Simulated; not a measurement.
# Al₂GeH₂O₆, one structure, two calculations

Cell: a Materials Project structure (computed, not necessarily an observed phase), atoms as given.

```cif
data_Al2GeH2O6
_symmetry_space_group_name_H-M 'C2/c'
_symmetry_Int_Tables_number 15
_cell_length_a 5.4102
_cell_length_b 8.4484
_cell_length_c 9.0618
_cell_angle_alpha 90.000
_cell_angle_beta 102.927
_cell_angle_gamma 90.000
loop_
_atom_site_label
_atom_site_type_symbol
_atom_site_symmetry_multiplicity
_atom_site_Wyckoff_symbol
_atom_site_fract_x
_atom_site_fract_y
_atom_site_fract_z
Al Al 8 f 0.4246 0.1331 0.0856
Ge Ge 4 e 0.5000 0.7760 0.2500
H H 8 f 0.5513 0.4134 0.0676
O11 O 8 f 0.5728 0.9065 0.4110
O15 O 8 f 0.2713 0.1525 0.2605
O19 O 8 f 0.3992 0.3491 0.0436
```

One atom of each set is listed; the run and its k-mesh use a cell of 22 atoms with edges of 5.02, 5.02, 9.06 Å.

First run. Computed with an electronic-structure code: DFT, PBE, plane waves and PAW, scalar-relativistic, 420 eV cutoff, Γ-centred 5×5×3 k-points, Fermi–Dirac smearing 0.02 eV.

```json
{"site": "Al", "V_zz (10²¹ V/m²)": "1.00", "η": "0.69"}
{"site": "Ge", "V_zz (10²¹ V/m²)": "4.50", "η": "0.27"}
{"site": "H", "V_zz (10²¹ V/m²)": "4.09", "η": "0.09"}
{"site": "O11", "V_zz (10²¹ V/m²)": "9.85", "η": "0.59"}
{"site": "O15", "V_zz (10²¹ V/m²)": "10.97", "η": "0.62"}
{"site": "O19", "V_zz (10²¹ V/m²)": "11.89", "η": "0.66"}
```

Second run. The same atoms and settings, except that the gradients are read without the response of the frozen cores to their surroundings (frozen_core: stored), which the first run includes.

(1) What does the second run give?

Results:

(1) 

```csv
site,V_zz,η,change of V_zz
Al,1.09,0.68,+0.09
Ge,4.10,0.29,-0.40
H,4.09,0.09,0.00
O11,10.10,0.59,+0.25
O15,11.26,0.62,+0.29
O19,12.22,0.66,+0.33
```

The largest change of V_zz is on Ge, from 4.50 to 4.10. In per cent, |V_zz| changes by +9 on Al, -9 on Ge, 0 on H, +3 on O (all sites that start above 0.5).

Timing: of two timed runs behind this (inputs of 22 atoms), the shorter needed 17 s of wall time and the longer 21 s, on one thread of Intel Xeon 6975P-C (Granite Rapids). Launch command: `dft run input.yaml --threads 1 --pin off --max-ram 2560MiB --backend cpu --events-out ev --progress --plain --runs-dir out`. The hosts were shared with other jobs. The program was a development build.
